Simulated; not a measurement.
# CaCd: enthalpy against pressure

CaCd, Pm-3m, a = 3.848 Å. The structure is a Materials Project entry; whether it is the stable form wasn't checked. The program: PBE, PAW, 420 eV, Γ-centred 12×12×12 mesh on 2 atoms, Gaussian smearing 0.10 eV; no spin polarisation. Cell and atoms are relaxed at each pressure, and no other structure is tried, so the rows at high pressure may lie past a change of phase. y is the enthalpy over the state at zero pressure; there V0 = 28.494 Å³/atom. The pressures are the targets, met within 0.07 GPa.

```tsv
P (GPa)	y (eV/atom)
-2.0	-0.3689
0.0	0.0000
2.0	0.3455
5.0	0.8324
10.0	1.5855
20.0	?
40.0	5.3384
```

Q: Fit y = c1 P + c2 P² + c3 P³ to the other rows, say what c1 and c2 mean, and predict the missing value.

A: Least squares on the rows shown. y = 0.17767 P − 0.0022025 P² + 2.7429×10⁻⁵ P³. Since dH/dP = V, c1 is V0: 0.17767 eV/GPa × 160.2 = 28.463 Å³ against 28.494; c2 = −V0/(2B0) gives B0 = 40 GPa, where a Birch–Murnaghan fit to the volumes of the same runs (not shown) gives 31 GPa: a cubic over this range folds the higher terms into c2. Above P = −c2/(3 c3) = 27 GPa the cubic's slope, the volume, would rise with pressure, so the form fails there. At P = 20.0 the fit asked for gives 2.8918 eV/atom. The run gave 2.9491 eV/atom, so the fit is 0.0573 eV/atom too low, 1 % of the span of the series, against an rms of 0.0029 eV/atom on the fitted rows. With a term in P⁴ added, a fit to the same known rows predicts 3.0062 eV/atom, which misses by about as much or more on the other side: the known rows don't fix the higher terms.

Timing: 7 of the runs behind this (inputs of 2 atoms) needed 12 to 22 s of wall time each (median 15 s), on one thread of Arm Neoverse V1 (where recorded). Of these: PBE cell relaxation, 22 s. Launch command of the longest: `dft run input.yaml --threads 1 --pin off --max-ram 2560MiB --backend cpu --events-out ev --progress --plain --runs-dir out`. Some hosts were shared, and the program was a development build.
